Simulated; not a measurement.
**Cd: the effect of functional**

Crystal: Cd.

```
Cd
1.0
     3.09307    0.00000    0.00000
    -1.54653    2.67868    0.00000
     0.00000    0.00000   10.43074
Cd
4
Direct
  0.66667 0.33333 0.75000
  0.00000 0.00000 0.50000
  0.33333 0.66667 0.25000
  0.00000 0.00000 0.00000
```

Alike in all runs:

| Quantity | Value |
| --- | --- |
| Program | unnamed code |
| Task | band structure |
| Potentials or basis | all-electron LAPW, scalar-relativistic |
| Cutoff | 189 eV (chosen from the basis error) |
| Basis error allowed | 0.002 eV/atom |
| k mesh | 10 × 10 × 3 |
| Occupations | fermi-dirac, width 0.05 eV |
| Spin | no spin polarisation |

Question: One run gave: pressure -1.7 GPa. Which functional did it use?
A. r2SCAN
B. LDA
C. PBE
D. PBEsol

Answer: D.

| functional | pressure (GPa) |
| --- | --- |
| PBEsol | -1.7 |
| LDA | -4.4 |
| r2SCAN | 0.2 |
| PBE | 2.7 |

Timing: 4 timed runs behind this (inputs of 4 atoms) took 24 to 29 s of wall time each, on 2 threads of Arm Neoverse V1. For example: PBE band structure, 24 s; r2SCAN band structure, 29 s. This isn't a like-for-like benchmark. The hosts were shared, and the program was a development build.
